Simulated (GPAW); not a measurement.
Here is a GPAW 26.7.0 calculation.

Contents of run.py:

```python
from ase import Atoms
from ase.calculators.mixing import SumCalculator
from ase.filters import FrechetCellFilter
from ase.io import write
from ase.optimize import FIRE
from dftd4.ase import DFTD4
from gpaw import GPAW, PW, setup_paths

setup_paths.insert(0, '.')

atoms = Atoms(['Te', 'Sn'],
              cell=[[0.0, 3.15085, 3.15085],
                    [3.15085, 0.0, 3.15085],
                    [3.15085, 3.15085, 0.0]],
              scaled_positions=[[0.5, 0.5, 0.5],
                                [0.0, 0.0, 0.0]],
              pbc=True)

calc = GPAW(mode=PW(600),
            xc='PBEsol',
            kpts={'size': (7, 7, 7), 'gamma': True},
            occupations={'name': 'fermi-dirac', 'width': 0.05},
            nbands=19,
            convergence={'density': 1e-05, 'forces': 0.0001},
            maxiter=150,
            txt='gpaw.txt')
atoms.calc = SumCalculator([calc, DFTD4(method='pbesol')])
opt = FIRE(FrechetCellFilter(atoms), trajectory='relax.traj', logfile='-')
done = opt.run(fmax=0.05, steps=60)
calc.write('gs.gpw')
write('result.traj', atoms)
print('Converged:', done)
print('Cell:', atoms.cell.cellpar().round(4))
print('Volume:', round(atoms.get_volume(), 4))
print(atoms.get_scaled_positions().round(5))
```

Potentials or basis: PAW data sets generated in the run's folder for this functional, pw.

Launch:

```sh
$ gpaw-setup -f PBEsol Sn Te
$ OMP_NUM_THREADS=1 python run.py
```

Q: What does it give for the dispersion energy per atom?

A: -0.264 eV.

Q: What does it give for the relaxed volume?

A: 29.92 Å³/atom.

Q: Predict the relaxed cell.

A: a = 4.390 Å, b = 4.390 Å, c = 4.390 Å, α = 60.00°, β = 60.00°, γ = 60.00°.

The path:
```
step  energy change (eV)  largest force (eV/Å)  pressure (GPa)  volume (Å³)
   1              0.0000                0.0000           -1.87        62.56
   2             -0.0037                0.0000           -1.63        62.22
   3             -0.0092                0.0000           -1.19        61.59
   4             -0.0137                0.0000           -0.55        60.75
   5             -0.0147                0.0000            0.20        59.84
```

Caveat: the real-space grid changes only in steps as the cell moves. The run has no spin-orbit coupling, so splittings on Te are missing.

Cost: the PBEsol+D4 cell relaxation behind this (2 atoms in its input) took 2.3 min of wall time on one thread of Arm Neoverse V1. The host was shared, so the time is rough.
